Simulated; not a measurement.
TaC:

```
CELL_PARAMETERS angstrom
0.00000 2.22300 2.22300
2.22300 0.00000 2.22300
2.22300 2.22300 0.00000
ATOMIC_POSITIONS crystal
Ta 0.00000 0.00000 0.00000
C 0.50000 0.50000 0.50000
```

A run of the program on this cell left the log below. Logs are shortened: lines on timing, memory, paths and dates and some standing lists are left out, and cuts for length are marked.

```text
Warning: RAYON_NUM_THREADS=1 ignored (pool sized by the plan → 1); use --threads N
LAPW: plane waves up to 9.308 Å⁻¹, error target 1.0e-3 eV per atom; small_component_spin mean_spin; C in spheres of 0.912 Å, 6 of its electrons in bands, Dirac shells []; Ta in spheres of 1.311 Å, 43 of its electrons in bands, Dirac shells [] (how accurate: hamiltonian.pseudopotentials.lapw.basis_error, Limitations)
Engine: dft, aarch64-unknown-linux-gnu
Pseudopotentials: kind: all_electron
Pseudopotential: Ta, LAPW, valence charge 43, lapw/all_electron/scalar/gaussian/Ta, Koelling and Harmon's equation, gaussian nucleus
Pseudopotential: C, LAPW, valence charge 6, lapw/all_electron/scalar/gaussian/C, Koelling and Harmon's equation, gaussian nucleus
Functional definition: PBE
  parameter kappa = 0.804
  parameter beta = 0.06672455060314922
  exchange = pbe_x(kappa = kappa, mu = beta*pi^2/3)
  correlation = pbe_c(beta = beta)
Crystal: 2 atoms, lattice volume = 21.971 Å³
Basis set: ecut = 330.0913084458006 eV, 307 PW (Γ), exchange–correlation at level 2
Bands: 30, of which v1, the nominal top of the filled ones, is band 25 counted from 1 (24 counted from 0)
Symmetry: 48 space group operations
Space group: Fm-3m (ITA 225), of the structure as read, at distance tolerance 2.8e-5 Å
k-points: 47 of 1000
Non-local potential: Ta, projectors of the file, none
Non-local potential: C, projectors of the file, none
Initial density: superposition of atomic densities (chi_scale 0.1, normalization cell, long waves kept (reshape's long-wave potential 0.00 eV rms))
Initial wavefunctions: plane waves of lowest kinetic energy (no species holds an atomic orbital)
Functional: x = pbe(κ = 0.804, μ = 0.2195149727645171), c = pbe(β = 0.06672455060314922)
iter 1 solved again at ethr=1.12e-2 eV; its pass at ethr=1.00e-1 eV (dr2=5.51e0 eV) is discarded
SCF iter   1: F=—  HF=-425609.213374 eV  |F-HF|=—  |Δ(HF+E_count)|=         —  Δρ=1.39e-1  dr2=5.51e0  ethr=1.12e-2  ⟨swp⟩=2.0  Hψ=8511  notcnv=0
preconditioner: auto → none  [insulator: Δε(μ)=0.082 eV  Ē_g=23.365 eV  σ=0.018 eV  W_gap=0.86  n_scr=14 (ndim 8)  ℏωp=42.7 eV  f_vac=0.000  D(μ)=0.54/eV (n_scr^D=0)  ε∞_Penn≈4.3]
SCF iter   2: F=—  HF=-425608.008322 eV  |F-HF|=—  |Δ(HF+E_count)|=    1.21e0  Δρ=8.03e-2  dr2=1.65e0  ethr=1.12e-2  ⟨swp⟩=3.0  Hψ=4324  notcnv=0
iter 3 solved again at ethr=5.23e-5 eV; its pass at ethr=3.36e-3 eV (dr2=2.56e-2 eV) is discarded
SCF iter   3: F=—  HF=-425607.161670 eV  |F-HF|=—  |Δ(HF+E_count)|=   8.47e-1  Δρ=1.26e-2  dr2=2.56e-2  ethr=5.23e-5  ⟨swp⟩=2.1  Hψ=7473  notcnv=0
SCF iter   4: F=—  HF=-425607.158140 eV  |F-HF|=—  |Δ(HF+E_count)|=         —  Δρ=3.71e-3  dr2=1.68e-3  ethr=5.23e-5  ⟨swp⟩=2.0  Hψ=4358  notcnv=0
the basis was enlarged: its passes take 260.5 KiB over the memory plan, 1 of 1 planned eigensolver slots
SCF iter   5: F=—  HF=-425607.157235 eV  |F-HF|=—  |Δ(HF+E_count)|=   9.05e-4  Δρ=1.07e-3  dr2=2.44e-4  ethr=3.43e-6  ⟨swp⟩=2.0  Hψ=4108  notcnv=0
SCF iter   6: F=—  HF=-425607.156920 eV  |F-HF|=—  |Δ(HF+E_count)|=   3.15e-4  Δρ=6.56e-5  dr2=3.50e-7  ethr=4.97e-7  ⟨swp⟩=2.0  Hψ=4107  notcnv=0
SCF iter   7: F=—  HF=-425607.156917 eV  |F-HF|=—  |Δ(HF+E_count)|=   3.01e-6  Δρ=2.58e-5  dr2=8.49e-8  ethr=7.15e-10  ⟨swp⟩=3.0  Hψ=4321  notcnv=0
SCF iter   8: F=-425607.156917 eV  HF=-425607.156917 eV  |F-HF|=2.33e-10  |Δ(HF+E_count)|=   6.70e-8  Δρ=2.00e-6  dr2=4.38e-10  ethr=1.73e-10  ⟨swp⟩=2.9  Hψ=4234  notcnv=0
SCF 1 converged in 8 iterations: F = -425607.156917 eV  dr2 = 4.38e-10
SCF converged after 8 iterations
Free energy (F): -425607.156917 eV
Harris-Foulkes:  -425607.156917 eV  (|F-HF|=2.33e-10)
Internal energy: -425607.156763 eV  (E = F + TS)
E sigma→0 (E₀):  -425607.156840 eV
Entropy (-TS):   -0.000154 eV (-0.077 meV/atom)
Fermi energy:    25.217810 eV
--- Per-component energies (eV) ---
  E_band       = -4536.183712
  E_kinetic    = 474971.553024
  E_xc         = -8772.064600
  E_electrostatic = -891806.645187  (all electrons and nuclei)
  E_smearing   = -0.000154  (= −TS)
  E_closure    = 0.000000  (closes the sum)
  E_atoms      = -425587.002380  (free atoms, spherical and without spin; not in F)
  Σ components = -425607.156917   (vs F -425607.156917, Δ=0.00e0)
  Basis errors (estimates in eV, not in F): energy 3.5e-4 per atom: plane waves 3.2e-4 (1.8e-4 summed), levels above the bands 0.0e0, relativity 4.4e-8, radial functions 2.9e-5, core shells 2.1e-7; eigenvalues (radial functions only) 3.8e-6; not estimated: angular momenta, meshes, grids; target (lapw.basis_error) 1.0e-3; muffin-tin radii C 0.912 Å, Ta 1.311 Å
--- Forces (eV/Å), atoms counted from 1 ---
  atom   1  Ta    -0.00000000     0.00000000     0.00000000
  atom   2  C      0.00000000    -0.00000000     0.00000000
  max |Σ_I F_I| component: 5.59e-31 eV/Å
--- Stress (GPa, compression-positive) ---
        6.520791       0.000000       0.000000
        0.000000       6.520791      -0.000000
        0.000000      -0.000000       6.520791
  P = ⅓ Tr σ = 6.5208 GPa (65.208 kbar)
--- Band table (eV; the first three rows and the last of 47) ---
  k-point 0: bands = ["-370.7523", "-370.7523", "-370.7523", "-240.5723", "-192.3084", "-192.3084", "-192.3084", "-192.3045", "-192.3045", "-43.4400", "-9.7096", "-9.7096", "-9.7096", "4.7781", "4.7793", "4.7793", "4.7793", "4.8276", "4.8276", "4.8276", "10.4510", "23.9573", "23.9573", "23.9573", "24.8025", "24.8025", "24.8025", "25.9679", "25.9679", "31.9072"]
  k-point 1: bands = ["-370.7523", "-370.7523", "-370.7523", "-240.5723", "-192.3084", "-192.3084", "-192.3084", "-192.3045", "-192.3045", "-43.4355", "-9.7838", "-9.7171", "-9.7171", "4.7778", "4.7809", "4.7824", "4.7824", "4.8242", "4.8242", "4.8277", "10.7330", "22.7491", "23.1929", "23.1929", "24.5055", "24.5055", "25.4411", "27.5895", "27.5895", "32.4335"]
  k-point 2: bands = ["-370.7523", "-370.7523", "-370.7523", "-240.5723", "-192.3084", "-192.3084", "-192.3084", "-192.3045", "-192.3045", "-43.4235", "-9.9735", "-9.7364", "-9.7364", "4.7740", "4.7879", "4.7901", "4.7901", "4.8157", "4.8157", "4.8281", "11.5245", "20.9563", "21.7712", "21.7712", "25.2138", "25.2138", "26.0154", "29.9090", "29.9090", "33.5192"]
  k-point 46: bands = ["-370.7523", "-370.7523", "-370.7523", "-240.5723", "-192.3084", "-192.3084", "-192.3084", "-192.3045", "-192.3045", "-43.3761", "-10.2266", "-10.1045", "-9.9753", "4.7935", "4.7958", "4.7970", "4.8024", "4.8063", "4.8065", "4.8126", "13.3473", "20.2591", "20.2870", "20.3476", "25.9722", "27.8178", "29.4585", "30.1743", "31.8518", "37.1467"]
```

Question: Write the input and the command behind it.

Answer: Single point with PBE, no spin polarisation. The files as run (others can give the same):

input.yaml
```yaml
crystal:
  lattice:
    - [0.0, 2.223, 2.223]
    - [2.223, 0.0, 2.223]
    - [2.223, 2.223, 0.0]
  atoms:
    - { symbol: Ta, position: [0.0, 0.0, 0.0] }
    - { symbol: C, position: [0.5, 0.5, 0.5] }
kpoints:
  mp_grid: { grid: [10, 10, 10] }
scf:
  occupations: { method: gaussian, width: 0.018 }
hamiltonian:
  xc: pbe
  pseudopotentials: { kind: all_electron, lapw: { basis_error: 0.001 } }
output:
  forces: true
  stress: true
  eigenvalues: true
```

Potentials or basis: all-electron LAPW, scalar-relativistic.
Launch:
```console
$ dft run input.yaml --threads 1 --pin off --max-ram 3072MiB --backend cpu --events-out ev --progress --plain --runs-dir out
```

The PBE single point behind this (2 atoms in its input) took 9.4 s of wall time on one thread of Arm Neoverse V2, with a peak memory of 0.32 GiB. The host was shared, so the time is rough. The program was a development build.
